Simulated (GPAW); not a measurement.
A run of GPAW 26.7.0 is set up as follows.

run.py

```python
from ase import Atoms
from ase.eos import EquationOfState
from ase.io import Trajectory
from ase.units import GPa
from gpaw import GPAW, PW, setup_paths

setup_paths.insert(0, '.')

atoms = Atoms(['Hg', 'Te'],
              cell=[[-3.045603, 3.045603, 1.55941],
                    [3.045603, -3.045603, 1.55941],
                    [3.045603, 3.045603, -1.55941]],
              scaled_positions=[[0.75, 0.25, 0.5],
                                [0.0, 0.0, 0.0]],
              pbc=True)

traj = Trajectory('eos.traj', 'w')
volumes, energies = [], []
for x in [0.94, 0.96, 0.98, 1.0, 1.02, 1.04, 1.06]:
    a = atoms.copy()
    a.set_cell(atoms.cell * x**(1 / 3), scale_atoms=True)
    calc = GPAW(mode=PW(600),
                xc='PBEsol',
                kpts={'size': (8, 8, 8), 'gamma': True},
                occupations={'name': 'fermi-dirac', 'width': 0.05},
                nbands=18,
                convergence={'density': 1e-05, 'energy': 1e-05},
                maxiter=150,
                txt=f'eos-{x:.2f}.txt')
    a.calc = calc
    energies.append(a.get_potential_energy(force_consistent=True))
    volumes.append(a.get_volume())
    p = -a.get_stress()[:3].mean() / GPa
    calc.write(f'eos-{x:.2f}.gpw')
    traj.write(a)
    print(f'{x:.2f} {volumes[-1]:10.4f} A^3 {energies[-1]:14.6f} eV {p:9.3f} GPa', flush=True)

v0, e0, B = EquationOfState(volumes, energies, eos='birchmurnaghan').fit()
print(f'V0 = {v0:.4f} A^3, E0 = {e0:.6f} eV, B0 = {B / GPa:.2f} GPa')
```

Potentials or basis: PAW data sets generated in the run's folder for this functional, pw.

Launch:

```sh
$ gpaw-setup -f PBEsol Hg Te
$ OMP_NUM_THREADS=1 python run.py
```

Task: What does it give for the bulk modulus at fixed shape and positions?

Result: 57 GPa (rough).

Task: Predict the equilibrium volume.

Result: 26.63 Å³/atom (rough: see the caveat).

Energy against volume, from the lowest point:
```csv
volume (Å³/atom),energy (meV/atom)
27.193,0.00
27.772,5.94
28.351,15.25
28.929,27.51
29.508,42.30
30.086,59.29
30.665,78.18
```

Caveat: the minimum lies near or beyond the end of the volumes run; the cell was scaled at fixed shape and fractional positions, which overstates the stiffness of a crystal with free parameters, most of all of layers and chains; the program warned that so skewed a cell can give wrong results. The run has no spin-orbit coupling, so splittings on Hg, Te are missing.

Run time: the PBEsol equation of state behind this (2 atoms in its input) took 4.2 min of wall time on one thread of AMD EPYC 7R43 (Zen 3). The host was shared with other jobs.
